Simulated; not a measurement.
# Ir2P

Level of theory: DFT, r²SCAN, scalar-relativistic, no spin polarisation; plane waves to 500 eV with PAW datasets, Γ-centred 10×10×10 mesh, 0.05 eV Gaussian smearing; PAW files: the program's generated set soft_2.

```
P Ir
1.0
     0.00000    2.77395    2.77395
     2.77395    0.00000    2.77395
     2.77395    2.77395    0.00000
P Ir
1 2
Direct
  0.00000 0.00000 0.00000
  0.25000 0.25000 0.25000
  0.75000 0.75000 0.75000
```

The chain of runs began from a cell as deposited in COD, expanded in volume.

Cell and atoms are those of this level's equilibrium.

The cell has space group Fm-3m (read at 0.01 Å). In it the stress is -0.03, -0.03, -0.03, 0.00, 0.00, 0.00 GPa and the largest force component 0.000 eV/Å. Each change below starts from this cell, without further relaxation. Stress is in GPa, positive in compression, in the order xx, yy, zz, yz, xz, xy; energies are counted from the cell above and are free energies with the smearing's entropy, which match forces and stress in a metal.

Problem. What happens when atom 2 (Ir) is moved by 0.08 Å along x?

Solution. The energy changes by 50.4 meV per cell, and the force on it along the shift is -1.263 eV/Å (−F/u = 15.79 eV/Å²). Stress: 1.75, 0.20, 0.20, -0.80, 0.00, 0.00.
```tsv
atom	Fx (eV/Å)	Fy	Fz
P1	0.445	0.000	0.000
Ir2	-1.263	0.000	0.000
Ir3	0.819	0.000	0.000
```
In a harmonic crystal the energy would rise by −½F·u = ½ × 15.79 × 0.08² eV = 50.5 meV, which matches.

Problem. A single strain component, atoms carried along, gave the stress -3.62, -3.62, -16.73, 0.00, 0.00, 0.00. Which component, and about how large?

Solution. An engineering strain of 3 % in zz; the energy changes by 70.6 meV per cell.

Problem. All atoms and the cell are disturbed at random:
```
CELL_PARAMETERS angstrom
-0.00397 2.78406 2.75918
2.80490 0.00678 2.74843
2.78544 2.75384 0.02625
ATOMIC_POSITIONS crystal
P 0.01731 0.02436 0.97576
Ir 0.23206 0.20716 0.30314
Ir 0.75062 0.76848 0.72110
```
Give the energy change, the stress and the forces.

Solution. 816.7 meV per cell; stress 5.49, 14.49, 22.32, -0.83, -4.54, 7.25 GPa.
```tsv
atom	Fx (eV/Å)	Fy	Fz
P1	1.304	1.111	-2.291
Ir2	-1.367	-2.972	4.739
Ir3	0.062	1.861	-2.448
```

Scalar-relativistic only: spin–orbit splittings of the heavy atoms' levels are missing. The cell is a metal with an odd number of electrons, and spin polarisation wasn't tried.

Timing: 4 timed runs behind this (r2SCAN single point; inputs of 3 atoms) took 1 to 6.5 s of wall time each, on 4 threads of AMD EPYC 9R45 (Zen 5). Launch command: `dft run input.yaml --threads 4 --pin off --max-ram 7168MiB --backend cpu --events-out ev --progress --plain --runs-dir out`. The hosts were shared, so the times are rough. The program was a development build.
